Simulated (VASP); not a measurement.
Crystal: AgF.

```
Ag F
1.0
     0.00000    2.46000    2.46000
     2.46000    0.00000    2.46000
     2.46000    2.46000    0.00000
Ag F
1 1
Cartesian
  0.0000 0.0000 0.0000
  2.4600 2.4600 2.4600
```

```yaml
Program: VASP 6.6.1
Task: single point
Functional: PBE
Potentials_or_basis: VASP PAW PBE potentials, release 64 (Ag, F)
Cutoff: 520 eV
k_mesh: 9 × 9 × 9
Occupations: fermi-dirac, width 0.05 eV
Spin: no spin polarisation
```

On this cell: pressure 3.9 GPa; largest force zero by symmetry; band gap on the k mesh none (metal or under the smearing width).

The same run follows on a disturbed copy (atoms moved at random, drawn with an rms of 0.05 Å):

```
CELL_PARAMETERS angstrom
0.00000 2.46000 2.46000
2.46000 0.00000 2.46000
2.46000 2.46000 0.00000
ATOMIC_POSITIONS crystal
Ag 0.99804 0.99404 0.00028
F 0.50259 0.50576 0.49328
```

Problem. What changes?

Solution. The energy (extrapolated to zero smearing) moves by +1.0 meV/atom; pressure 3.9 GPa; largest force 0.097 eV/Å; band gap on the k mesh none (metal or under the smearing width).

Forces in eV/Å, atoms in the order of the input:
```
Ag   0.026 -0.014  0.092
F   -0.026  0.014 -0.092
```

Stress tensor (GPa, compression positive):
```
 3.88  0.00 -0.02
 0.00  3.88  0.01
-0.02  0.01  4.01
```

Of two timed runs behind this (PBE single point; inputs of 2 atoms), the shorter needed 18 s of wall time and the longer 3.3 min, on one MPI rank of Intel Xeon Platinum 8488C (Sapphire Rapids). Launch command: `mpirun -np 1 vasp_std > vasp.out`. The hosts were shared with other jobs.
